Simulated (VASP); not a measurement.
# MgSe (F-43m) in VASP: a series of runs

The runs below take MgSe through single point, with r2SCAN.

Program: VASP 6.6.1. These are calculated values, not measurements. Logs are shortened: lines on timing, memory, paths and dates and some standing lists are left out, and cuts for length are marked.

## (1) The crystal as given

It takes space group F-43m (No. 216, cubic). The conventional cell has a = 5.938 Å, b = 5.938 Å, c = 5.938 Å, α = 90.00°, β = 90.00°, γ = 90.00°. Mg (site symmetry -43m) has 4 Se at 2.57 Å as nearest neighbours. Around Se (site symmetry -43m) lie 4 Mg at 2.57 Å.

The cell comes from a database or a generator and needn't be the stable form of this composition.

## (2) Single point, r2SCAN

Contents of POSCAR:

```
MgSe
1.0
    0.0000000000      2.9689000000      2.9689000000
    2.9689000000      0.0000000000      2.9689000000
    2.9689000000      2.9689000000      0.0000000000
Mg Se
1 1
Direct
    0.0000000000      0.0000000000      0.0000000000
    0.2500000000      0.2500000000      0.2500000000
```

Contents of INCAR.step1:

```
SYSTEM = MgSe
PREC = Accurate ; ENCUT = 520
ISMEAR = 0 ; SIGMA = 0.01
LREAL = .False. ; LASPH = .True.
NELM = 100 ; NBANDS = 11
GGA = PE ; ALGO = Normal
EDIFF = 1E-4 ; LWAVE = .True.
LCHARG = .False.
```

Contents of INCAR.step2:

```
SYSTEM = MgSe
PREC = Accurate ; ENCUT = 520
EDIFF = 1E-7 ; ISMEAR = 0
SIGMA = 0.01 ; LREAL = .False.
LASPH = .True. ; NELM = 100
ALGO = Normal ; ISIF = 2
LWAVE = .False. ; LCHARG = .False.
METAGGA = R2SCAN ; LMIXTAU = .True.
NBANDS = 11 ; ISTART = 1
```

Contents of KPOINTS:

```
regular mesh
0
Gamma
  5 5 5
  0 0 0
```

Potentials or basis: VASP PAW PBE potentials, release 64 (Mg, Se).

On the command line:

```bash
$ cat potpaw_PBE.64/Mg/POTCAR potpaw_PBE.64/Se/POTCAR > POTCAR
$ cp INCAR.step1 INCAR
$ mpirun -np 1 vasp_std > vasp.out
$ cp INCAR.step2 INCAR
$ mpirun -np 1 vasp_std > vasp.out
```

OUTCAR:

```text
SYSTEM = MgSe
   PREC = Accurate
   ENCUT = 520
   EDIFF = 1E-7
   ISMEAR = 0
   LREAL = .False.
   LASPH = .True.
   NELM = 100
   ISIF = 2
   METAGGA = R2SCAN
   ISTART = 1

 ion  position               nearest neighbor table
   1  0.000  0.000  0.000-   2 2.57   2 2.57   2 2.57   2 2.57
   2  0.250  0.250  0.250-   1 2.57   1 2.57   1 2.57   1 2.57

  LATTYP: Found a face centered cubic cell.
 ALAT       =     5.9378000000

  Lattice vectors:

 A1 = (   0.0000000000,   2.9689000000,   2.9689000000)
 A2 = (   2.9689000000,   0.0000000000,   2.9689000000)
 A3 = (   2.9689000000,   2.9689000000,   0.0000000000)

Analysis of symmetry for initial positions (statically):
=====================================================================
 Subroutine PRICEL returns:
 Original cell was already a primitive cell.

 Routine SETGRP: Setting up the symmetry group for a
 face centered cubic supercell.

 Subroutine GETGRP returns: Found 24 space group operations
 (whereof 24 operations were pure point group operations)
 out of a pool of 48 trial point group operations.

The static configuration has the point symmetry T_d .

Analysis of symmetry for dynamics (positions and initial velocities):
=====================================================================
 Subroutine PRICEL returns:
 Original cell was already a primitive cell.

 Routine SETGRP: Setting up the symmetry group for a
 face centered cubic supercell.

 Subroutine GETGRP returns: Found 24 space group operations
 (whereof 24 operations were pure point group operations)
 out of a pool of 48 trial point group operations.

The dynamic configuration has the point symmetry T_d .

 Subroutine INISYM returns: Found 24 space group operations
 (whereof 24 operations are pure point group operations),
 and found     1 'primitive' translations

----------------------------------------------------------------------------------------

                                     Primitive cell

  volume of cell :      52.3379

  direct lattice vectors                    reciprocal lattice vectors
     0.000000000  2.968900000  2.968900000    -0.168412543  0.168412543  0.168412543
     2.968900000  0.000000000  2.968900000     0.168412543 -0.168412543  0.168412543
     2.968900000  2.968900000  0.000000000     0.168412543  0.168412543 -0.168412543

  length of vectors
     4.198658645  4.198658645  4.198658645     0.291699082  0.291699082  0.291699082

  position of ions in fractional coordinates (direct lattice)
     0.000000000  0.000000000  0.000000000
     0.250000000  0.250000000  0.250000000

  ion indices of the primitive-cell ions
   primitive index   ion index
                 1           1
                 2           2

----------------------------------------------------------------------------------------

 KPOINTS: regular mesh

Automatic generation of k-mesh.
 Grid dimensions read from file:
 generate k-points for:    5    5    5

 Generating k-lattice:

  Cartesian coordinates                     Fractional coordinates (reciprocal lattice)
    -0.033682509  0.033682509  0.033682509     0.200000000  0.000000000  0.000000000
     0.033682509 -0.033682509  0.033682509     0.000000000  0.200000000  0.000000000
     0.033682509  0.033682509 -0.033682509     0.000000000  0.000000000  0.200000000

  Length of vectors
     0.058339816  0.058339816  0.058339816

  Shift w.r.t. Gamma in fractional coordinates (k-lattice)
     0.000000000  0.000000000  0.000000000

 Subroutine IBZKPT returns following result:
 ===========================================

 Found     10 irreducible k-points:

 Following reciprocal coordinates:
            Coordinates               Weight
  0.000000  0.000000  0.000000      1.000000
  0.200000  0.000000  0.000000      8.000000
  0.400000  0.000000  0.000000      8.000000
  0.200000  0.200000  0.000000      6.000000
  0.400000  0.200000  0.000000     24.000000
 -0.400000  0.200000  0.000000     24.000000
 -0.200000  0.200000  0.000000     12.000000
  0.400000  0.400000  0.000000      6.000000
 -0.400000  0.400000  0.000000     12.000000
 -0.400000  0.400000  0.200000     24.000000
   k-points           NKPTS =     10   k-points in BZ     NKDIM =     10   number of bands    NBANDS=     11
   number of dos      NEDOS =    301   number of ions     NIONS =      2
   total plane-waves  NPLWV =  32768
   dimension x,y,z NGX =    32 NGY =   32 NGZ =   32
   dimension x,y,z NGXF=    64 NGYF=   64 NGZF=   64
   ions per type =               1   1
   NGX,Y,Z   is equivalent  to a cutoff of  12.67, 12.67, 12.67 a.u.
   NGXF,Y,Z  is equivalent  to a cutoff of  25.34, 25.34, 25.34 a.u.
 SYSTEM =  MgSe
   PREC   = accura    normal or accurate (medium, high low for compatibility)
   ISTART =      1    job   : 0-new  1-cont  2-samecut
   ICHARG =      0    charge: 1-file 2-atom 10-const
   ISPIN  =      1    spin polarized calculation?
   LNONCOLLINEAR =      F non collinear calculations
   LSORBIT =      F    spin-orbit coupling
   LASPH  =      T    aspherical Exc in radial PAW
   ENCUT  =  520.0 eV  38.22 Ry    6.18 a.u.   7.81  7.81  7.81*2*pi/ulx,y,z
   NELM   =    100;   NELMIN=  2; NELMDL=  0     # of ELM steps
   EDIFF  = 0.1E-06   stopping-criterion for ELM
   LREAL  =      F    real-space projection
   EDIFFG = 0.1E-05   stopping-criterion for IOM
   NSW    =      0    number of steps for IOM
   IBRION =     -1    ionic relax: 0-MD 1-quasi-New 2-CG
   NFREE  =      0    steps in history (QN), initial steepest desc. (CG)
   ISIF   =      2    stress and relaxation
   ISYM   =      2    0-nonsym 1-usesym 2-fastsym
   POTIM  = 0.5000    time-step for ionic-motion
   TEBEG  =    0.0;   TEEND  =   0.0 temperature during run
   PSTRESS=    0.0 pullay stress
   NELECT =       8.0000    total number of electrons
   NUPDOWN=      -1.0000    fix difference up-down
   EMIN   =  10.00;   EMAX   =-10.00  energy-range for DOS
   EFERMI =   0.00;   METHOD = LEGACY
   ISMEAR =     0;   SIGMA  =   0.01  broadening in eV -4-tet -1-fermi 0-gaus
   EFERMI_NEDOS =   21; number of points for ismear=-14 and -15
   IALGO  =     38    algorithm
   IMIX   =      4    mixing-type and parameters
     AMIX     =   0.40;   BMIX     =  1.00
     AMIX_MAG =   1.60;   BMIX_MAG =  1.00
  volume/ion in A,a.u.               =      26.17       176.60
  Fermi-wavevector in a.u.,A,eV,Ry     =   0.875318  1.654111 10.424537  0.766182
  Thomas-Fermi vector in A             =   1.994972
   LORBIT       =      0    0 simple, 1 ext, 2 COOP (PROOUT), +10 PAW based schemes
   METAGGA = R2SCAN    functional components
   LHFCALC =     F    Hartree Fock is set to
   AEXX    =    0.0000 exact exchange contribution
   IVDW    =     0    specifies the selected vdW correction
   LEPSILON=     F    determine dielectric tensor
   LRPA    =     F    only Hartree local field effects (RPA)
 non-spin polarized calculation
 Gauss-broadening in eV      SIGMA  =   0.01
  energy-cutoff  :      520.00
  volume of cell :       52.34
 maximum number of plane-waves:      1422
   NGX = 15   NGY = 15   NGZ = 15

 number of electron       7.9999999 magnetization

 Free energy of the ion-electron system (eV)
  ---------------------------------------------------
  ext. energy  EPLUGINS =         0.00000000
  ---------------------------------------------------
  free energy    TOTEN  =       -21.39507176 eV

  energy without entropy =      -21.39507176  energy(sigma->0) =      -21.39507176

 E-fermi :   0.4762     XC(G=0):  -8.5537

 val. band max:        0.3876552237   @ k =   0.0000   0.0000   0.0000
 cond. band min:       3.7265895354   @ k =   0.0000   0.0000   0.0000
 fundamental gap:      3.3389343116
 Fermi energy:         0.4761714327

 k-point     1 :       0.0000    0.0000    0.0000
  band No.  band energies     occupation
      1     -11.6285      2.00000
      2       0.3877      2.00000
      3       0.3877      2.00000
      4       0.3877      2.00000
      5       3.7266      0.00000
      6       8.1645      0.00000
      7       8.1645      0.00000
      8       8.1645      0.00000
      9      11.3322      0.00000
     10      11.3322      0.00000
     11      13.0416      0.00000

 k-point     2 :       0.2000    0.0000    0.0000
  band No.  band energies     occupation
      1     -11.4439      2.00000
      2      -1.0815      2.00000
      3       0.2489      2.00000
      4       0.2489      2.00000
      5       5.0106      0.00000
      6       8.0311      0.00000
      7       8.4549      0.00000
      8       8.4549      0.00000
      9      10.6177      0.00000
     10      10.6177      0.00000
     11      12.3203      0.00000

 k-point     3 :       0.4000    0.0000    0.0000
  band No.  band energies     occupation
      1     -11.1073      2.00000
      2      -2.6122      2.00000
      3       0.0495      2.00000
      4       0.0495      2.00000
      5       5.3388      0.00000
      6       8.0223      0.00000
      7       8.0223      0.00000
      8       9.0657      0.00000
      9      12.2869      0.00000
     10      12.4896      0.00000
     11      12.4896      0.00000

 k-point     4 :       0.2000    0.2000    0.0000
  band No.  band energies     occupation
      1     -11.3827      2.00000
      2      -1.0301      2.00000
      3      -0.0604      2.00000
      4      -0.0604      2.00000
      5       5.4589      0.00000
      6       7.0060      0.00000
      7       8.8492      0.00000
      8       9.2828      0.00000
      9       9.2828      0.00000
     10      12.0052      0.00000
     11      14.9358      0.00000

 k-point     5 :       0.4000    0.2000    0.0000
  band No.  band energies     occupation
      1     -11.0917      2.00000
      2      -2.1519      2.00000
      3      -0.5222      2.00000
      4      -0.2931      2.00000
      5       5.7654      0.00000
      6       7.2512      0.00000
      7       8.2720      0.00000
      8       9.3955      0.00000
      9      11.4733      0.00000
     10      13.4635      0.00000
     11      14.0007      0.00000

 k-point     6 :      -0.4000    0.2000    0.0000
  band No.  band energies     occupation
      1     -10.9672      2.00000
      2      -2.5168      2.00000
      3      -0.9757      2.00000
      4      -0.1682      2.00000
      5       6.1049      0.00000
      6       7.2381      0.00000
      7       8.8504      0.00000
      8       9.5084      0.00000
      9      12.0158      0.00000
     10      12.1073      0.00000
     11      14.0954      0.00000

 k-point     7 :      -0.2000    0.2000    0.0000
  band No.  band energies     occupation
      1     -11.2036      2.00000
      2      -1.8463      2.00000
      3      -0.6455      2.00000
      4       0.1687      2.00000
      5       6.3496      0.00000
      6       7.4605      0.00000
      7       8.1540      0.00000
      8       8.7908      0.00000
      9       9.8234      0.00000
     10      12.9144      0.00000
     11      14.3097      0.00000

 k-point     8 :       0.4000    0.4000    0.0000
  band No.  band energies     occupation
      1     -10.9361      2.00000
      2      -2.3618      2.00000
      3      -0.6484      2.00000
      4      -0.6484      2.00000
      5       4.5522      0.00000
      6       6.0480      0.00000
      7      10.9973      0.00000
      8      11.7438      0.00000
      9      11.7438      0.00000
     10      13.9529      0.00000
     11      15.7009      0.00000

 k-point     9 :      -0.4000    0.4000    0.0000
  band No.  band energies     occupation
      1     -10.8559      2.00000
      2      -2.3319      2.00000
      3      -1.3706      2.00000
      4      -0.5841      2.00000
      5       4.9395      0.00000
      6       6.9282      0.00000
      7      10.7253      0.00000
      8      11.0300      0.00000
      9      11.2973      0.00000
     10      13.0550      0.00000
     11      15.9709      0.00000

 k-point    10 :      -0.4000    0.4000    0.2000
  band No.  band energies     occupation
      1     -10.9002      2.00000
      2      -2.1976      2.00000
      3      -1.3404      2.00000
      4      -0.6842      2.00000
      5       6.0096      0.00000
      6       7.6879      0.00000
      7       8.0612      0.00000
      8      10.3640      0.00000
      9      11.8760      0.00000
     10      12.9835      0.00000
     11      15.8803      0.00000

------------------------ aborting loop because EDIFF is reached ----------------------------------------

  FORCE on cell =-STRESS in cart. coord.  units (eV):
  Direction    XX          YY          ZZ          XY          YZ          ZX
  --------------------------------------------------------------------------------------
  -------------------------------------------------------------------------------------
  Total        0.0173740      0.0173740      0.0173740      0.0000000     -0.0000000      0.0000000
  in kB        0.5318550      0.5318550      0.5318550      0.0000000     -0.0000000      0.0000000
  external PRESSURE =       0.5318550 kB  Pullay stress =       0.0000000 kB

 VOLUME and BASIS-vectors are now :
 -----------------------------------------------------------------------------
  energy-cutoff  :      520.00
  volume of cell :       52.34
      direct lattice vectors                 reciprocal lattice vectors
     0.000000000  2.968900000  2.968900000    -0.168412543  0.168412543  0.168412543
     2.968900000  0.000000000  2.968900000     0.168412543 -0.168412543  0.168412543
     2.968900000  2.968900000  0.000000000     0.168412543  0.168412543 -0.168412543

 POSITION                                       TOTAL-FORCE (eV/Angst)
 -----------------------------------------------------------------------------------
      0.00000      0.00000      0.00000         0.000000      0.000000      0.000000
      1.48445      1.48445      1.48445        -0.000000     -0.000000     -0.000000
 -----------------------------------------------------------------------------------
    total drift:                                0.000003      0.000003      0.000003

  FREE ENERGIE OF THE ION-ELECTRON SYSTEM (eV)
  ---------------------------------------------------
  free  energy   TOTEN  =       -21.3950717566 eV

  energy  without entropy=      -21.3950717566  energy(sigma->0) =      -21.39507176
```

It took 38 s on 1 thread of Intel Xeon Platinum 8559C (Emerald Rapids), shared host; peak memory 0.18 GiB.

Results:

```
Free energy            : -21.3951 eV
Pressure               : 0.1 GPa
Band gap on the k mesh : 3.34 eV, direct
```

Caveat: the PAW data sets were made with another functional, which shifts forces and pressure a little. r2SCAN opens gaps a little over a GGA but as a rule still falls short of measured ones.

## (3) Single point, r2SCAN

POSCAR is that of step 2.

Contents of INCAR.step1:

```
PREC     = Accurate       # precision mode
ENCUT    = 520            # plane-wave cutoff, eV
ISMEAR   = 0              # smearing method
SIGMA    = 0.01           # smearing width, eV
LREAL    = F              # projectors in reciprocal space
LASPH    = T              # aspherical terms in the spheres
NELM     = 100            # most SCF steps
NBANDS   = 11             # bands
GGA      = PE             # functional
ALGO     = Normal         # electronic algorithm
EDIFF    = 1E-4           # SCF threshold, eV
LWAVE    = T              # write WAVECAR
LCHARG   = F              # write CHGCAR
```

Contents of INCAR.step2:

```
PREC     = Accurate       # precision mode
ENCUT    = 520            # plane-wave cutoff, eV
EDIFF    = 1E-6           # SCF threshold, eV
ISMEAR   = 0              # smearing method
SIGMA    = 0.01           # smearing width, eV
LREAL    = F              # projectors in reciprocal space
LASPH    = T              # aspherical terms in the spheres
NELM     = 100            # most SCF steps
ALGO     = Normal         # electronic algorithm
ISIF     = 2              # what is computed and relaxed
LWAVE    = F              # write WAVECAR
LCHARG   = F              # write CHGCAR
METAGGA  = R2SCAN         # meta-GGA
LMIXTAU  = T            
NBANDS   = 11             # bands
ISTART   = 1
```

Contents of KPOINTS:

```
Automatic mesh
0
Gamma
  8 8 8
```

Potentials or basis: VASP PAW PBE potentials, release 64 (Mg, Se).

On the command line:

```bash
$ cat potpaw_PBE.64/Mg/POTCAR potpaw_PBE.64/Se/POTCAR > POTCAR
$ cp INCAR.step1 INCAR
$ mpirun -np 1 vasp_std > vasp.out
$ cp INCAR.step2 INCAR
$ mpirun -np 1 vasp_std > vasp.out
```

It took 68 s on 1 thread of Intel Xeon Platinum 8559C (Emerald Rapids), shared host; peak memory 0.19 GiB.

It converged, with:

```
Free energy            : -21.3984 eV
Pressure               : 0.0 GPa
Band gap on the k mesh : 3.34 eV, direct
```

Levels at points of the mesh, in eV from the valence-band top:
```
           k point  band 2  band 3  band 4  band 5  band 6  band 7
(0.00, 0.00, 0.00)    0.00    0.00    0.00    3.34    7.78    7.78
(0.50, 0.00, 0.00)   -3.22   -0.37   -0.37    4.92    7.53    7.53
(0.50, 0.50, 0.00)   -2.94   -1.12   -1.12    3.88    5.51   11.68
```

Caveat: the PAW data sets were made with another functional, which shifts forces and pressure a little. r2SCAN opens gaps a little over a GGA but as a rule still falls short of measured ones.
